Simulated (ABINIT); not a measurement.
# BAs (F-43m) in ABINIT: a series of runs

The runs below take BAs through equation of state, band structure, with rPW86PBE, RPBE, PBEsol, r2SCAN, HCTH407.

Program: ABINIT 10.8.3 (patched build). These are calculated values, not measurements. Logs are shortened: lines on timing, memory, paths and dates and some standing lists are left out, and cuts for length are marked. The log counts tension as positive stress, the text compression.

**What was measured.**

“Basic Physical Properties of Cubic Boron Arsenide”, 2019, arxiv:1911.11281 quotes, for a bulk crystal of BAs: bulk modulus 148 GPa.

The results are compared with them further down.

### 1 Starting point

The structure is cubic, space group F-43m (No. 216). The conventional cell has a = 4.777 Å, b = 4.777 Å, c = 4.777 Å, α = 90.00°, β = 90.00°, γ = 90.00°. As (site symmetry -43m) is surrounded by 4 B at 2.07 Å. B (site symmetry -43m) is surrounded by 4 As at 2.07 Å.

### 2 Equation of state, rPW86PBE

run.abi

```
# Datasets: one volume each
ndtset 7
getwfk -1
scalecart1 3*0.9795861087
scalecart2 3*0.9864848297
scalecart3 3*0.9932883884
scalecart4 3*1.0000000000
scalecart5 3*1.0066227096
scalecart6 3*1.0131594038
scalecart7 3*1.0196128224

# Pseudopotentials
pp_dirpath "./"
pseudos "As.GGA_PBE-JTH_sp.xml, B.GGA_PBE-JTH.xml"

# Structure
acell 3.3778490937 3.3778490937 3.3778490937 Angstrom
rprim
     0.0000000000     0.7071067812     0.7071067812
     0.7071067812     0.0000000000     0.7071067812
     0.7071067812     0.7071067812     0.0000000000
ntypat 2
znucl 33 5
natom 2
typat 1 2
xred
     0.7500000000     0.7500000000     0.7500000000
     0.0000000000     0.0000000000     0.0000000000

# Plane-wave basis
ecut 15.0
pawecutdg 30.0

# k points
kptopt 1
ngkpt 10 10 10
nshiftk 1
shiftk 0.0 0.0 0.0

# Exchange and correlation
ixc -144130

# Bands and occupations
nband 8
occopt 3
tsmear 0.05 eV

# SCF cycle
nstep 100
tolvrs 1.0e-9

# Output
iomode 3
prtwf 1
prtden 0
prteig 0
prtebands 0
enunit 2
```

Potentials or basis: JTH PAW PBE v2.0 sp.

Command:

```console
$ abinit run.abi > log 2>&1
```

run.abo:

```text
.Version 10.8.3 of ABINIT
 DATASET    1 : space group F-4 3 m (#216); Bravais cF (face-center cubic)
================================================================================
 Values of the parameters that define the memory need for DATASET  1.
     intxc =       0    ionmov =       0      iscf =      17    lmnmax =       8
     lnmax =       4     mgfft =      24  mpssoang =       2    mqgrid =    3001
     natom =       2  nloc_mem =       2    nspden =       1   nspinor =       1
    nsppol =       1      nsym =      24    n1xccc =       1    ntypat =       2
    occopt =       3   xclevel =       2
       mpw =         495          nfft =       13824          nkpt =          47
 PAW method is used; the additional fine FFT grid is defined by:
   mgfftf=        32    nfftf =     32768
================================================================================
================================================================================
[... 71 lines left out ...]
 DATASET    7 : space group F-4 3 m (#216); Bravais cF (face-center cubic)
================================================================================
 Values of the parameters that define the memory need for DATASET  7.
     intxc =       0    ionmov =       0      iscf =      17    lmnmax =       8
     lnmax =       4     mgfft =      24  mpssoang =       2    mqgrid =    3001
     natom =       2  nloc_mem =       2    nspden =       1   nspinor =       1
    nsppol =       1      nsym =      24    n1xccc =       1    ntypat =       2
    occopt =       3   xclevel =       2
       mpw =         552          nfft =       13824          nkpt =          47
 PAW method is used; the additional fine FFT grid is defined by:
   mgfftf=        36    nfftf =     46656
================================================================================
================================================================================

--------------------------------------------------------------------------------
------------- Echo of variables that govern the present computation ------------
--------------------------------------------------------------------------------
 -outvars: echo values of preprocessed input variables --------
            acell      6.3832096817E+00  6.3832096817E+00  6.3832096817E+00 Bohr
              amu      7.49215900E+01  1.08110000E+01
             ecut      1.50000000E+01 Hartree
           enunit           2
           getwfk          -1
              ixc     -144130
           jdtset        1    2    3    4    5    6    7
         kptrlatt       10    0    0      0   10    0      0    0   10
          kptrlen1     6.25290353E+01
          kptrlen2     6.29693952E+01
          kptrlen3     6.34036806E+01
          kptrlen4     6.38320968E+01
          kptrlen5     6.42548383E+01
          kptrlen6     6.46720892E+01
          kptrlen7     6.50840244E+01
            natom           2
            nband           8
           ndtset           7
            ngfft          24      24      24
          ngfftdg1         32      32      32
          ngfftdg2         32      32      32
          ngfftdg3         32      32      32
          ngfftdg4         32      32      32
          ngfftdg5         32      32      32
          ngfftdg6         32      32      32
          ngfftdg7         36      36      36
             nkpt          47
            nstep         100
             nsym          24
           ntypat           2
           occopt           3
        pawecutdg      3.00000000E+01 Hartree
         pawxcdev           0
           prtden           0
        prtebands           0
           prteig           0
            rprim1     0.0000000000E+00  6.9267198023E-01  6.9267198023E-01
                       6.9267198023E-01  0.0000000000E+00  6.9267198023E-01
                       6.9267198023E-01  6.9267198023E-01  0.0000000000E+00
            rprim2     0.0000000000E+00  6.9755011263E-01  6.9755011263E-01
                       6.9755011263E-01  0.0000000000E+00  6.9755011263E-01
                       6.9755011263E-01  6.9755011263E-01  0.0000000000E+00
            rprim3     0.0000000000E+00  7.0236095512E-01  7.0236095512E-01
                       7.0236095512E-01  0.0000000000E+00  7.0236095512E-01
                       7.0236095512E-01  7.0236095512E-01  0.0000000000E+00
            rprim4     0.0000000000E+00  7.0710678120E-01  7.0710678120E-01
[... 25 lines left out ...]
                       0.0000000000E+00  0.0000000000E+00  0.0000000000E+00
           xangst6     3.6298968540E+00  3.6298968540E+00  3.6298968540E+00
                       0.0000000000E+00  0.0000000000E+00  0.0000000000E+00
           xangst7     3.6530178395E+00  3.6530178395E+00  3.6530178395E+00
                       0.0000000000E+00  0.0000000000E+00  0.0000000000E+00
            xcart1     6.6322057357E+00  6.6322057357E+00  6.6322057357E+00
                       0.0000000000E+00  0.0000000000E+00  0.0000000000E+00
            xcart2     6.6789129487E+00  6.6789129487E+00  6.6789129487E+00
                       0.0000000000E+00  0.0000000000E+00  0.0000000000E+00
            xcart3     6.7249758732E+00  6.7249758732E+00  6.7249758732E+00
                       0.0000000000E+00  0.0000000000E+00  0.0000000000E+00
            xcart4     6.7704162777E+00  6.7704162777E+00  6.7704162777E+00
                       0.0000000000E+00  0.0000000000E+00  0.0000000000E+00
            xcart5     6.8152547785E+00  6.8152547785E+00  6.8152547785E+00
                       0.0000000000E+00  0.0000000000E+00  0.0000000000E+00
            xcart6     6.8595109194E+00  6.8595109194E+00  6.8595109194E+00
                       0.0000000000E+00  0.0000000000E+00  0.0000000000E+00
            xcart7     6.9032032497E+00  6.9032032497E+00  6.9032032497E+00
                       0.0000000000E+00  0.0000000000E+00  0.0000000000E+00
             xred      7.5000000000E-01  7.5000000000E-01  7.5000000000E-01
                       0.0000000000E+00  0.0000000000E+00  0.0000000000E+00
            znucl       33.00000    5.00000

================================================================================

 chkinp: Checking input parameters for consistency, jdtset=   1.

 chkinp: Checking input parameters for consistency, jdtset=   2.
[... 31 lines left out ...]
 getcut: wavevector=  0.0000  0.0000  0.0000  ngfft=  24  24  24
         ecut(hartree)=     15.000   => boxcut(ratio)=   2.20150

 getcut : COMMENT -
  Note that boxcut > 2.2 ; recall that boxcut=Gcut(box)/Gcut(sphere) = 2
  is sufficient for exact treatment of convolution.
  Such a large boxcut is a waste : you could raise ecut
  e.g. ecut=   18.174764 Hartrees makes boxcut=2

 Fine grid specifications (used for densities):

 getcut: wavevector=  0.0000  0.0000  0.0000  ngfft=  32  32  32
         ecut(hartree)=     30.000   => boxcut(ratio)=   2.07559

--- Pseudopotential description ------------------------------------------------
- pspini: atom type   1  psp file is ./As.GGA_PBE-JTH_sp.xml
 Pseudopotential format is: paw10
 basis_size (lnmax)=  4 (lmn_size=  8), orbitals=   0   0   1   1
 Spheres core radius: rc_sph= 2.10391912
 Shapefunction is BESSEL type: shapef(r,l)=aa(1,l)*jl(q(1,l)*r)+aa(2,l)*jl(q(2,l)*r)
 Radius for shape functions =  1.80731519
 Compensation charge density is not taken into account in XC energy/potential

- pspini: atom type   2  psp file is ./B.GGA_PBE-JTH.xml
 Pseudopotential format is: paw10
 basis_size (lnmax)=  4 (lmn_size=  8), orbitals=   0   0   1   1
 Spheres core radius: rc_sph= 1.70616958
 Shapefunction is SIN type: shapef(r)=[sin(pi*r/rshp)/(pi*r/rshp)]**2
 Radius for shape functions =  1.40269776
 Compensation charge density is not taken into account in XC energy/potential

   3.27472520E+02                                ecore*ucvol(ha*bohr**3)
--------------------------------------------------------------------------------

================================================================================

--- !BeginCycle
iteration_state: {dtset: 1, }
solver: {iscf: 17, nstep: 100, nline: 4, wfoptalg: 10, }
tolerances: {tolvrs: 1.00E-09, }
...
[... 1084 lines left out ...]
 getcut: wavevector=  0.0000  0.0000  0.0000  ngfft=  36  36  36
         ecut(hartree)=     30.000   => boxcut(ratio)=   2.24338

 getcut : COMMENT -
  Note that boxcut > 2.2 ; recall that boxcut=Gcut(box)/Gcut(sphere) = 2
  is sufficient for exact treatment of convolution.
  Such a large boxcut is a waste : you could raise ecut
  e.g. ecut=   37.745568 Hartrees makes boxcut=2

--------------------------------------------------------------------------------

-inwffil : will read wavefunctions from disk file runo_DS6_WFK.nc

================================================================================
[... 144 lines left out ...]
-Cartesian components of stress tensor (GPa)         [Pressure= -2.9952E-01 GPa]
- sigma(1 1)=  2.99518718E-01  sigma(3 2)=  0.00000000E+00
- sigma(2 2)=  2.99518718E-01  sigma(3 1)=  0.00000000E+00
- sigma(3 3)=  2.99518718E-01  sigma(2 1)=  0.00000000E+00

== END DATASET(S) ==============================================================
================================================================================

 -outvars: echo values of variables after computation  --------
            acell      6.3832096817E+00  6.3832096817E+00  6.3832096817E+00 Bohr
           etotal1    -9.3229330267E+00
           etotal2    -9.3249814014E+00
           etotal3    -9.3265690238E+00
           etotal4    -9.3277324048E+00
           etotal5    -9.3285135226E+00
           etotal6    -9.3289466982E+00
           etotal7    -9.3290619730E+00
            fcart1    -0.0000000000E+00 -0.0000000000E+00 -0.0000000000E+00
                      -0.0000000000E+00 -0.0000000000E+00 -0.0000000000E+00
            fcart2    -0.0000000000E+00 -0.0000000000E+00 -0.0000000000E+00
                      -0.0000000000E+00 -0.0000000000E+00 -0.0000000000E+00
            fcart3    -3.7537010456E-30 -3.7537010456E-30  1.1261103137E-29
                       3.7537010456E-30  3.7537010456E-30 -1.1261103137E-29
            fcart4     4.6606345777E-31  4.6606345777E-31 -1.3981903733E-30
                      -4.6606345777E-31 -4.6606345777E-31  1.3981903733E-30
            fcart5    -4.6299716202E-31 -4.6299716202E-31  1.3889914860E-30
                       4.6299716202E-31  4.6299716202E-31 -1.3889914860E-30
[... 38 lines left out ...]
                       0.0000000000E+00  0.0000000000E+00  0.0000000000E+00
           xangst1     3.5096121310E+00  3.5096121310E+00  3.5096121310E+00
                       0.0000000000E+00  0.0000000000E+00  0.0000000000E+00
           xangst2     3.5343285236E+00  3.5343285236E+00  3.5343285236E+00
                       0.0000000000E+00  0.0000000000E+00  0.0000000000E+00
           xangst3     3.5587039736E+00  3.5587039736E+00  3.5587039736E+00
                       0.0000000000E+00  0.0000000000E+00  0.0000000000E+00
           xangst4     3.5827500000E+00  3.5827500000E+00  3.5827500000E+00
                       0.0000000000E+00  0.0000000000E+00  0.0000000000E+00
           xangst5     3.6064775129E+00  3.6064775129E+00  3.6064775129E+00
                       0.0000000000E+00  0.0000000000E+00  0.0000000000E+00
           xangst6     3.6298968540E+00  3.6298968540E+00  3.6298968540E+00
                       0.0000000000E+00  0.0000000000E+00  0.0000000000E+00
           xangst7     3.6530178395E+00  3.6530178395E+00  3.6530178395E+00
                       0.0000000000E+00  0.0000000000E+00  0.0000000000E+00
             xred      7.5000000000E-01  7.5000000000E-01  7.5000000000E-01
                       0.0000000000E+00  0.0000000000E+00  0.0000000000E+00
 Calculation completed.
```

It took 61 s on 1 thread of Arm Neoverse V1, shared host; peak memory 0.12 GiB.

What came out:

```yaml
Equilibrium_volume: "14.41 Å³/atom (rough: see the caveat)"
Bulk_modulus: 124 GPa (rough)
```

Energy against volume, from the lowest point:
```csv
volume (Å³/atom),energy (meV/atom)
12.809,83.39
13.081,55.52
13.354,33.92
13.626,18.09
13.899,7.46
14.171,1.57
14.444,0.00
```

Caveat: pressures at fixed basis lie under the slope of the energies; the minimum lies near or beyond the end of the volumes run; the PAW data sets were made with another functional, which shifts forces and pressure a little; this set keeps more shells in the core, which shifts pressures and gaps.

### 3 Equation of state, RPBE

Edit run.abi of step 2 so:

```diff
@@ -13,10 +13,10 @@
 pp_dirpath "./"
-pseudos "As.GGA_PBE-JTH_sp.xml, B.GGA_PBE-JTH.xml"
+pseudos "As.GGA_PBE-JTH.xml, B.GGA_PBE-JTH.xml"
 
 # Structure
-acell 3.3778490937 3.3778490937 3.3778490937 Angstrom
+acell 3*1.0
 rprim
-     0.0000000000     0.7071067812     0.7071067812
-     0.7071067812     0.0000000000     0.7071067812
-     0.7071067812     0.7071067812     0.0000000000
+     0.0000000000     4.5136108487     4.5136108487
+     4.5136108487     0.0000000000     4.5136108487
+     4.5136108487     4.5136108487     0.0000000000
 ntypat 2
@@ -40,6 +40,6 @@
 # Exchange and correlation
-ixc -144130
+ixc 15
 
 # Bands and occupations
-nband 8
+nband 13
 occopt 3
@@ -57,2 +57,2 @@
 prtebands 0
-enunit 2
+enunit 1
```

Potentials or basis: JTH PAW PBE v2.0.

Command:

```console
$ abinit run.abi > log 2>&1
```

Run time: 61 s. Hardware: 1 thread of Arm Neoverse V1, shared host; peak memory 0.13 GiB.

The run converged. Its results:

```yaml
Equilibrium_volume: 14.20 Å³/atom
Bulk_modulus: 125 GPa
Pressure_derivative_of_the_bulk_modulus: 4.1
```

Energy against volume, from the lowest point:
| volume (Å³/atom) | energy (meV/atom) |
| --- | --- |
| 12.809 | 62.74 |
| 13.081 | 39.09 |
| 13.354 | 21.52 |
| 13.626 | 9.50 |
| 13.899 | 2.51 |
| 14.171 | 0.00 |
| 14.444 | 1.63 |

Caveat: pressures at fixed basis lie under the slope of the energies; the PAW data sets were made with another functional, which shifts forces and pressure a little. RPBE and its kin give volumes clearly too large for solids.

(Part 1 of 2 ends here.)
